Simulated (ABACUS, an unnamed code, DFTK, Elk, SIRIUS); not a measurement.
## Equation of state of Ir under PBE

```
Ir
1.0
     0.00000    1.91560    1.91560
     1.91560    0.00000    1.91560
     1.91560    1.91560    0.00000
Ir
1
Direct
  0.00000 0.00000 0.00000
```

The cell was scaled at fixed shape and fractions and run with SIRIUS, all-electron FP-LAPW, apw+lo standard; PBE, k mesh 12 × 12 × 12 on the cell of 1 atom, fermi-dirac occupations of 0.05 eV, no spin polarisation, no spin-orbit coupling. Energies are those that the program minimises, any entropy of the smearing included. For a metal such a mesh isn't converged to the digits shown.

```tsv
V (Å³/atom)	energy over the lowest row (meV/atom)
13.2152	142.71
13.4963	82.19
13.7775	?
14.0587	12.62
14.3399	0.00
14.6210	0.19
14.9022	11.19
```

Problem. Fit the third-order Birch-Murnaghan form, give V0, B0 and B′, and predict the energy left open.

Solution. With y = (V0/V)^(2/3), E = E0 + (9 V0 B0/16) [(y - 1)³ B′ + (y - 1)² (6 - 4y)]. Least squares through the rows shown give V0 = 14.4793 Å³/atom, E0 = -1.42 meV, B0 = 348.1 GPa (1 eV/Å³ = 160.218 GPa) and B′ = 5.05, with a largest miss of 0.13 meV, so B0 and B′ are loose. At V = 13.7775 the form with these constants gives 39.43 meV; the run gave 39.36 meV an atom. Other set-ups at this level, from all their volumes (Å³/atom, GPa): ABACUS, PseudoDojo NC SR 0.4.1 PBE standard, plane waves: V0 14.455, B0 350.3; the unnamed code, unnamed-code PAW (earlier soft set): V0 14.478, B0 349.4; DFTK, PseudoDojo SR PBE 0.4.1 standard (PBE): V0 14.453, B0 350.7; Elk, all-electron APW+lo, large basis: V0 14.484, B0 348.6. Measured modulus: 339 GPa (pmc:6586894, doi:10.1038/s41598-019-45401-x), so the fit lies +2.7 % from it. The runs are for a static lattice.

Iridium comes out as a very stiff metal, with a modulus of 348.1 GPa. This reflects its partly filled 5d shell: the bonding d states are largely occupied and the antibonding ones only in part, while relativistic expansion of the 5d orbitals strengthens their overlap. Compression raises the kinetic energy and the overlap repulsion faster than expansion weakens the d bonding. The curve is therefore lopsided, with 12.62 meV at 14.0587 Å³ against 11.19 meV at 14.9022 Å³, nearly equal distances either side of the minimum.

The close agreement among the all-electron, PAW and pseudopotential results suggests that the treatment of the core matters little here, but it doesn't test the functional they share. PBE tends to overexpand 5d metals and so to soften them, yet the modulus lies above the measured one. Lattice vibrations, which would lower the calculated value, probably account for part of that difference, so the near match with experiment may owe something to cancelling errors. A single fcc curve says nothing about stability against other structures or against shear.

Wall-clock: PBE equation of state in the unnamed code, 5.6 s on one thread. The hosts were shared with other jobs. The unnamed code was a development build.
